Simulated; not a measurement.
Set up this calculation, as the native input.

```
Task                : band structure
Functional          : PBEsol
Potentials or basis : all-electron LAPW, inner shells corrected to Dirac's equation
Cutoff              : 213 eV (chosen from the basis error)
Basis error allowed : 0.002 eV/atom
k mesh              : 8 × 8 × 5
Occupations         : fermi-dirac, width 0.05 eV
Spin                : no spin polarisation
```

The system is ZrSeS.

```
Zr Se S
1.0
     3.75002    0.00000    0.00000
    -1.87501    3.24762    0.00000
     0.00000    0.00000    6.23482
Zr Se S
1 1 1
Direct
  0.00000 0.00000 0.01251
  0.66667 0.33333 0.75338
  0.33333 0.66667 0.23411
```

The cell comes from a database or a generator and needn't be the stable form of this composition.

The input as run:

input.yaml

```yaml
crystal:
  lattice:
    - [3.7500238339, 0.0, 0.0]
    - [-1.8750119169, 3.2476159049, 0.0]
    - [0.0, 0.0, 6.2348208942]
  atoms:
    - { symbol: Zr, position: [0.0, 0.0, 0.01250955] }
    - { symbol: Se, position: [0.6666666667, 0.3333333333, 0.75337843] }
    - { symbol: S, position: [0.3333333333, 0.6666666667, 0.23411203] }
kpoints:
  mp_grid: { grid: [8, 8, 5] }
  band_path:
    path:
      - [0.0, 0.0, 0.0]
      - [0.5, 0.0, 0.0]
      - [0.3333333333, 0.3333333333, 0.0]
      - [0.0, 0.0, 0.0]
      - [0.0, 0.0, 0.5]
      - [0.5, 0.0, 0.5]
      - [0.3333333333, 0.3333333333, 0.5]
      - [0.0, 0.0, 0.5]
    npoints: 6
scf:
  occupations: { method: fermi_dirac, width: 0.05 }
hamiltonian:
  xc: pbesol
  pseudopotentials:
    kind: all_electron
    lapw: { basis_error: 0.002 }
    dirac_shells: { S: ["2p"], Se: ["3p"], Zr: ["3p", "3d"] }
output:
  forces: true
  stress: true
  eigenvalues: true
```

Potentials or basis: all-electron LAPW, inner shells corrected to Dirac's equation.

Run with:

```console
$ dft run input.yaml --threads 2 --pin off --max-ram 8192MiB --backend cpu --events-out ev --progress --plain --runs-dir out
```

Results of the run:

| Property | Result |
| --- | --- |
| Pressure | -2.4 GPa |
| Largest force | 0.176 eV/Å |
| Band gap on the k mesh | 0.65 eV, indirect (least direct gap 1.22 eV) |
| Band gap along the path | 0.62 eV, indirect (least direct gap 1.22 eV) |

Caveat: this functional lacks dispersion, which binds the layers, so the pressure and a relaxed spacing across them are unreliable.

Run time: 19 s on 2 threads of Arm Neoverse V2, with other jobs on the host, peak memory 0.37 GiB.
